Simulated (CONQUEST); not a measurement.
Crystal: ScGa3.

```xyz
4
Lattice="4.0950 0.0000 0.0000 0.0000 4.0950 0.0000 0.0000 0.0000 4.0950" Properties=species:S:1:pos:R:3 pbc="T T T"
Ga    0.0000    2.0475    2.0475
Ga    2.0475    0.0000    2.0475
Ga    2.0475    2.0475    0.0000
Sc    0.0000    0.0000    0.0000
```

* Program: CONQUEST 1.3
* Task: single point
* Functional: PBE
* Potentials or basis: PseudoDojo NC PBE, DZP, grid cutoff 150 Ha
* k mesh: 7 × 7 × 7
* Occupations: fermi-dirac, width 0.05 eV
* Spin: no spin polarisation

On this cell: pressure 2.8 GPa; largest force zero by symmetry; band gap on the k mesh none (metal or under the smearing width).

The same run follows on a disturbed copy (atoms moved at random, drawn with an rms of 0.05 Å):

```
Ga Sc
1.0
     4.09500    0.00000    0.00000
     0.00000    4.09500    0.00000
     0.00000    0.00000    4.09500
Ga Sc
3 1
Direct
  0.99479 0.49556 0.50453
  0.50113 0.00018 0.49028
  0.50501 0.49737 0.99184
  0.00826 0.99769 0.00335
```

Question: What does the disturbed cell give?

Answer: The energy (extrapolated to zero smearing) moves by +3.1 meV/atom; pressure 2.8 GPa; largest force 0.217 eV/Å; band gap on the k mesh none (metal or under the smearing width).

Forces in eV/Å, atoms in the order of the input:
```
Ga   0.115  0.077 -0.094
Ga   0.043 -0.051  0.178
Ga  -0.033  0.048  0.073
Sc  -0.137 -0.042 -0.163
```

Stress tensor (GPa, compression positive):
```
3.03 0.00 0.03
0.00 2.87 0.01
0.03 0.01 2.55
```

The forces don't sum to zero, so they hold noise of the program's grid.

Caveats: the basis of atomic orbitals isn't converged, which shifts pressures, moduli and gaps.

Of two timed runs behind this (PBE single point), the shorter took 89 s of wall time and the longer 97 s, on one thread of AMD EPYC 9R45 (Zen 5). Launch command: `Conquest`. The hosts were shared with other jobs, which can slow a run.
